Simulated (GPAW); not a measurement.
# TbS (Fm-3m) in GPAW: convergence with convergence criteria

Aim: find how far convergence criteria must go before the results for TbS settle, at PBE. This setting moves, with any that are tied to it; all else stays.

Everything below comes from runs of GPAW 26.7.0. Logs are shortened: lines on timing, memory, paths and dates and some standing lists are left out, and cuts for length are marked. The log counts tension as positive stress, the text compression.

### Step 1. The crystal as given

It takes space group Fm-3m (No. 225, cubic). The conventional cell has a = 5.516 Å, b = 5.516 Å, c = 5.516 Å, α = 90.00°, β = 90.00°, γ = 90.00°. Tb (site symmetry m-3m) has 6 S at 2.76 Å as nearest neighbours. Around S (site symmetry m-3m) lie 6 Tb at 2.76 Å.

### Step 2. With convergence criteria density=0.001 energy=0.01 eigenstates=0.0001

The input, run.py:

```python
from ase.dft.bandgap import bandgap
from ase.io import read, write
from ase.units import GPa
from gpaw import GPAW, PW

atoms = read('POSCAR')
atoms.set_initial_magnetic_moments([6.0, 0.0])

calc = GPAW(mode=PW(800),
            xc='PBE',
            kpts={'size': (6, 6, 6), 'gamma': True},
            occupations={'name': 'fermi-dirac', 'width': 0.05},
            nbands=26,
            convergence={'density': 0.001, 'energy': 0.01, 'eigenstates': 0.0001},
            maxiter=100,
            txt='gpaw.txt')
atoms.calc = calc
energy = atoms.get_potential_energy()
forces = atoms.get_forces()
stress = atoms.get_stress()
calc.write('gs.gpw')
write('result.traj', atoms)
print(f'Energy: {energy:.6f} eV')
print('Forces (eV/A):')
print(forces.round(4))
print('Stress (GPa):', (stress / GPa).round(3))
print('Moments:', calc.get_magnetic_moments().round(3))
print('Fermi level:', round(calc.get_fermi_level(), 4), 'eV')
print(f'Gap: {bandgap(calc)[0]:.4f} eV, direct: {bandgap(calc, direct=True)[0]:.4f} eV')
```

The input, POSCAR:

```
TbS
1.0
    0.0000000000      2.7580000000      2.7580000000
    2.7580000000      0.0000000000      2.7580000000
    2.7580000000      2.7580000000      0.0000000000
Tb S
1 1
Direct
    0.0000000000      0.0000000000      0.0000000000
    0.5000000000      0.5000000000      0.5000000000
```

Potentials or basis: GPAW PAW data sets (gpaw-data 1.2.1), pw.

On the command line:

```
> OMP_NUM_THREADS=1 python run.py
```

Run time: 38 s. Hardware: 1 thread of Arm Neoverse V2, shared host; peak memory 0.23 GiB.

What came out:

| Property | Result |
| --- | --- |
| Free energy | -15.8198 eV |
| Pressure | 3.1 GPa |
| Band gap on the k mesh | none (metal or under the smearing width) |
| Net moment | 5.62 μB per cell |
| Site moments | Tb +5.63; S -0.01 μB |

### Step 3. With convergence criteria default

Edit run.py of step 2 so:

```diff
@@ -13,3 +13,2 @@
             nbands=26,
-            convergence={'density': 0.001, 'energy': 0.01, 'eigenstates': 0.0001},
             maxiter=100,
```

POSCAR is that of step 2.

Potentials or basis: GPAW PAW data sets (gpaw-data 1.2.1), pw.

On the command line:

```
> OMP_NUM_THREADS=1 python run.py
```

It took 52 s on 1 thread of Arm Neoverse V2, shared host; peak memory 0.22 GiB.

Results (log left out):

| Property | Result |
| --- | --- |
| Free energy | -15.8198 eV |
| Pressure | 3.1 GPa |
| Band gap on the k mesh | none (metal or under the smearing width) |
| Net moment | 5.62 μB per cell |
| Site moments | Tb +5.63; S -0.01 μB |

### Step 4. With convergence criteria density=1e-05 energy=1e-05

Edit run.py of step 3 so:

```diff
@@ -13,2 +13,3 @@
             nbands=26,
+            convergence={'density': 1e-05, 'energy': 1e-05},
             maxiter=100,
```

POSCAR is that of step 3.

On the command line:

```
> OMP_NUM_THREADS=1 python run.py
```

Wall time 52 s (1 thread of Arm Neoverse V2, shared host); peak memory 0.22 GiB.

It converged, with:

```yaml
Free_energy: -15.8198 eV
Pressure: 3.1 GPa
Band_gap_on_the_k_mesh: none (metal or under the smearing width)
Net_moment: 5.62 μB per cell
Site_moments: Tb +5.63; S -0.01 μB
```

### Step 5. With convergence criteria density=1e-05 forces=0.0001

Edit run.py of step 4 so:

```diff
@@ -13,3 +13,3 @@
             nbands=26,
-            convergence={'density': 1e-05, 'energy': 1e-05},
+            convergence={'density': 1e-05, 'forces': 0.0001},
             maxiter=100,
```

POSCAR is that of step 4.

On the command line:

```
> OMP_NUM_THREADS=1 python run.py
```

It took 54 s on 1 thread of Arm Neoverse V2, shared host; peak memory 0.23 GiB.

Results (log left out):

* Free energy: -15.8198 eV
* Pressure: 3.1 GPa
* Band gap on the k mesh: none (metal or under the smearing width)
* Net moment: 5.62 μB per cell
* Site moments: Tb +5.63; S -0.01 μB

### Step 6. With convergence criteria density=1e-06 energy=1e-06 eigenstates=1e-10

Edit run.py of step 5 so:

```diff
@@ -13,3 +13,3 @@
             nbands=26,
-            convergence={'density': 1e-05, 'forces': 0.0001},
+            convergence={'density': 1e-06, 'energy': 1e-06, 'eigenstates': 1e-10},
             maxiter=100,
```

POSCAR is that of step 5.

Potentials or basis: GPAW PAW data sets (gpaw-data 1.2.1), pw.

On the command line:

```
> OMP_NUM_THREADS=1 python run.py
```

gpaw.txt:

```text
__  _  _
 | _ |_)|_||  |
 |__||  | ||/\| - 26.7.0

Input parameters:
  mode=PW(ecut=800.0),
  convergence={'density': 1e-06, 'energy': 1e-06, 'eigenstates': 1e-10},
  kpts=MonkhorstPack(size=(6, 6, 6), gamma=True),
  maxiter=100,
  nbands=26,
  occupations=Occupations(name='fermi-dirac', width=0.05),
  xc=XC(name='PBE')

Diagonalizing LCAO Hamiltonian
Converting LCAO to pw mode

                S

       Tb

Atoms  # Å, Bohr magnetons
|   | symbol |        x |        y |        z |    initial magnetic moments |
|---|--------|----------|----------|----------|-----------------------------|
| 0 |     Tb | 0.000000 | 0.000000 | 0.000000 | ( 0.0000,  0.0000,  6.0000) |
| 1 |      S | 2.758000 | 2.758000 | 2.758000 | ( 0.0000,  0.0000,  0.0000) |

Unit cell  # Å
| periodic |        x |        y |        z |  lengths |    angles |
|----------|----------|----------|----------|----------|-----------|
|      yes | 0.000000 | 2.758000 | 2.758000 | 3.900401 | 60.000000 |
|      yes | 2.758000 | 0.000000 | 2.758000 | 3.900401 | 60.000000 |
|      yes | 2.758000 | 2.758000 | 0.000000 | 3.900401 | 60.000000 |

Number of symmetries: 48
Symmetry operations  # r_c * U_cc + t_c -> r_c
|    | kind |            matrix            |
|----|------|------------------------------|
|  0 |  σ   |  1, 0, 0,  1, 0,-1,  1,-1, 0 |
|  1 |  C2  |  1, 0, 0,  1,-1, 0,  1, 0,-1 |
|  2 |  E   |  1, 0, 0,  0, 1, 0,  0, 0, 1 |
|  3 |  σ   |  1, 0, 0,  0, 0, 1,  0, 1, 0 |
|  4 |  C4  |  1, 0,-1,  1, 0, 0,  1,-1, 0 |
|  5 |  S6  |  1, 0,-1,  1,-1, 0,  1, 0, 0 |
|  6 |  σ   |  1, 0,-1,  0, 1,-1,  0, 0,-1 |
|  7 |  C3  |  1, 0,-1,  0, 0,-1,  0, 1,-1 |
|  8 |  S6  |  1,-1, 0,  1, 0, 0,  1, 0,-1 |
|  9 |  C4  |  1,-1, 0,  1, 0,-1,  1, 0, 0 |
| 10 |  C3  |  1,-1, 0,  0,-1, 1,  0,-1, 0 |
| 11 |  σ   |  1,-1, 0,  0,-1, 0,  0,-1, 1 |
| 12 |  σ   |  0, 1, 0,  1, 0, 0,  0, 0, 1 |
| 13 |  C4  |  0, 1, 0,  0, 1,-1, -1, 1, 0 |
| 14 |  C3  |  0, 1, 0,  0, 0, 1,  1, 0, 0 |
| 15 |  S6  |  0, 1, 0, -1, 1, 0,  0, 1,-1 |
| 16 |  C2  |  0, 1,-1,  1, 0,-1,  0, 0,-1 |
| 17 |  σ   |  0, 1,-1,  0, 1, 0, -1, 1, 0 |
| 18 |  S4  |  0, 1,-1,  0, 0,-1,  1, 0,-1 |
| 19 |  C4  |  0, 1,-1, -1, 1, 0,  0, 1, 0 |
| 20 |  C3  |  0, 0, 1,  1, 0, 0,  0, 1, 0 |
| 21 |  σ   |  0, 0, 1,  0, 1, 0,  1, 0, 0 |
| 22 |  S6  |  0, 0, 1,  0,-1, 1, -1, 0, 1 |
| 23 |  C4  |  0, 0, 1, -1, 0, 1,  0,-1, 1 |
| 24 |  S4  |  0, 0,-1,  1, 0,-1,  0, 1,-1 |
| 25 |  C3  |  0, 0,-1,  0, 1,-1,  1, 0,-1 |
| 26 |  C2  |  0, 0,-1,  0,-1, 0, -1, 0, 0 |
| 27 |  S6  |  0, 0,-1, -1, 0, 0,  0,-1, 0 |
| 28 |  S4  |  0,-1, 1,  1,-1, 0,  0,-1, 0 |
| 29 |  C4  |  0,-1, 1,  0, 0, 1, -1, 0, 1 |
| 30 |  C2  |  0,-1, 1,  0,-1, 0,  1,-1, 0 |
| 31 |  σ   |  0,-1, 1, -1, 0, 1,  0, 0, 1 |
| 32 |  C3  |  0,-1, 0,  1,-1, 0,  0,-1, 1 |
| 33 |  S6  |  0,-1, 0,  0, 0,-1, -1, 0, 0 |
| 34 |  S4  |  0,-1, 0,  0,-1, 1,  1,-1, 0 |
| 35 |  C2  |  0,-1, 0, -1, 0, 0,  0, 0,-1 |
| 36 |  C2  | -1, 1, 0,  0, 1, 0,  0, 1,-1 |
| 37 |  S6  | -1, 1, 0,  0, 1,-1,  0, 1, 0 |
| 38 |  S4  | -1, 1, 0, -1, 0, 1, -1, 0, 0 |
| 39 |  C3  | -1, 1, 0, -1, 0, 0, -1, 0, 1 |
| 40 |  S6  | -1, 0, 1,  0, 0, 1,  0,-1, 1 |
| 41 |  C2  | -1, 0, 1,  0,-1, 1,  0, 0, 1 |
| 42 |  C3  | -1, 0, 1, -1, 1, 0, -1, 0, 0 |
| 43 |  S4  | -1, 0, 1, -1, 0, 0, -1, 1, 0 |
[... 94 lines left out ...]
    |------|--------|-------------|----------|
    |   3s |  2.000 |     -17.254 |    0.974 |
    |   3p |  4.000 |      -7.008 |    0.979 |
    |    s |        |       9.957 |    0.974 |
    |    p |        |      20.203 |    0.979 |
    |    d |        |       0.000 |    0.900 |

    Using partial waves for S as LCAO basis

Reference energy: -329472.866515  # eV

eigensolver:
  PPCG
  Converge bands: occupied
  niter=2

density mixing:
  MSR1-Mixer
  Pratt-step length: 0.05
  Maximum mixing coefficient: 0.75
  Old densities: 10
  SVD Regularization: 0.005
  Good broyden scale: 1.0
  Trust region scale: 1.0
  Backstep threshold: 4.0
  History deletion threshold: 6.0
  Fourier metric: weight=20.0, sigma=0.015

occupation numbers:
  Fermi-Dirac:
    width: 0.0500  # eV

poisson solver:
  ecut: 6400.0  # eV

xc functional:
  name: PBE with 2 nearest neighbor stencil

convergence criteria:
- Maximum integral of absolute [dens]ity change: 1e-06 electrons / valence electron
- Maximum [total energy] change in last 3 cyles: 1e-06 eV / valence electron
- Maximum integral of absolute [eigenst]ate change: 1e-10 eV^2 / valence electron
maximum number of iterations: 100

SCF iterations
|iter     | |      energy | eigst |  dens |  magmom |
|---------|-|-------------|-------|-------|---------|
|iter:   1| |  -18.367052 | -0.15 |       |  +5.8314|
|iter:   2| |  -16.826827 | -1.86 | -0.86 |  +5.7877|
|iter:   3| |  -15.891555 | -1.09 | -0.97 |  +5.6202|
|iter:   4| |  -15.721377 | -2.17 | -1.11 |  +5.6801|
|iter:   5| |  -15.779458 | -3.17 | -1.38 |  +5.6732|
|iter:   6| |  -15.772686 | -2.70 | -1.53 |  +5.6725|
|iter:   7| |  -15.772973 | -4.59 | -2.56 |  +5.6557|
|iter:   8| |  -15.773873 | -4.91 | -2.69 |  +5.6308|
|iter:   9| |  -15.773631 | -5.88 | -2.95 |  +5.6273|
|iter:  10| |  -15.773656 | -6.52 | -3.48 |  +5.6231|
|iter:  11| |  -15.773610 | -7.02 | -3.87 |  +5.6211|
|iter:  12| |  -15.773639 | -7.91 | -3.94 |  +5.6203|
|iter:  13| |  -15.773643 | -9.24 | -4.81 |  +5.6202|
|iter:  14| |  -15.773644c|-10.16c| -5.85 |  +5.6202|
|iter:  15| |  -15.773644c|-10.92c| -6.31c|  +5.6202|

Converged in 15 steps
Energy contributions relative to reference atoms: (reference = -329472.866515)

Energy contributions:
  Kinetic:         -42.812632
  Coulomb:          37.254364
  Zero:              1.444053
  External:          0.000000
  Xc:              -11.613279
  Entropy:          -0.092298
  Spinorbit:         0.000000
  ----------------------------
  Free energy:     -15.819793
  Extrapolated:    -15.773644

dipole moment: (-29.842506, -29.842506, -29.842506)  # |e|*Ang

Total magnetic moment: (0.000000, 0.000000, 5.620199)

Local magnetic moments
|        x |        y |         z |
|----------|----------|-----------|
| 0.000000 | 0.000000 |  5.627848 |  # Tb   0
| 0.000000 | 0.000000 | -0.011257 |  # S    1

Fermi level: 10.691
Eigenvalues  # (at kpt = [0.000, 0.000, 0.000])
| band index |      eig [eV] | occ [0-1] |      eig [eV] | occ [0-1] |
|------------|---------------|-----------|---------------|-----------|
|          0 |       -35.535 |     1.000 |       -33.029 |     1.000 |
|        ... |               |           |               |           |
|          4 |        -4.045 |     1.000 |        -4.018 |     1.000 |
|          5 |         6.082 |     1.000 |         7.422 |     1.000 |
|          6 |         6.082 |     1.000 |         7.422 |     1.000 |
|          7 |         6.082 |     1.000 |         7.422 |     1.000 |
|          8 |         6.480 |     1.000 |        10.656 |     0.667 |
|          9 |         6.588 |     1.000 |        10.915 |     0.011 |
[... 8 lines left out ...]
|         18 |        11.946 |     0.000 |        12.387 |     0.000 |
|         19 |        11.946 |     0.000 |        12.418 |     0.000 |
|        ... |               |           |               |           |
|         25 |        27.953 |     0.000 |        28.393 |     0.000 |

No gap
No difference between direct/indirect transitions

Forces  # eV/Ang
|        x |        y |       z |
|----------|----------|---------|
| -0.00000 | -0.00000 | 0.00000 |  # Tb   0
|  0.00000 |  0.00000 | 0.00000 |  # S    1

Stress tensor  # eV/Ang^3
|         x |         y |         z |
|-----------|-----------|-----------|
| -0.019342 | -0.000000 |  0.000000 |
| -0.000000 | -0.019342 | -0.000000 |
|  0.000000 | -0.000000 | -0.019342 |

# Writing to gs.gpw (mode='')
```

stdout:

```text
Energy: -15.773644 eV
Forces (eV/A):
[[-0. -0.  0.]
 [ 0.  0.  0.]]
Stress (GPa): [-3.099 -3.099 -3.099 -0.     0.    -0.   ]
Moments: [ 5.628 -0.011]
Fermi level: 10.691 eV
Gap: 0.0000 eV, direct: 0.0000 eV
```

It took 55 s on 1 thread of Arm Neoverse V2, shared host; peak memory 0.22 GiB.

What came out:

```yaml
Free_energy: -15.8198 eV
Pressure: 3.1 GPa
Band_gap_on_the_k_mesh: none (metal or under the smearing width)
Net_moment: 5.62 μB per cell
Site_moments: Tb +5.63; S -0.01 μB
```

### Step 7. Result

| convergence criteria | energy less the tightest run, at zero smearing (meV/atom) | SCF cycles | CPU time (s) | peak memory (GiB) |
| --- | --- | --- | --- | --- |
| density=0.001 energy=0.01 eigenstates=0.0001 | -0.01 | 10 | 38 | 0.23 |
| default | 0.00 | 13 | 52 | 0.22 |
| density=1e-05 energy=1e-05 | 0.00 | 14 | 52 | 0.22 |
| density=1e-05 forces=0.0001 | 0.00 | 15 | 54 | 0.23 |
| density=1e-06 energy=1e-06 eigenstates=1e-10 | 0.00 | 15 | 55 | 0.22 |

Against the tightest run, the energy stays within 1 meV/atom from density=0.001 energy=0.01 eigenstates=0.0001 on. The tightest run that finished is the yardstick and may itself not be fully converged.

Caveats: one-centre terms of the f shell are cut off; the magnetic or orbital state may not be the lowest; spin-orbit coupling is left out, which moves the levels of the heavy elements; without U or exact exchange the f levels are misplaced, which can close gaps and shift moments and volumes.
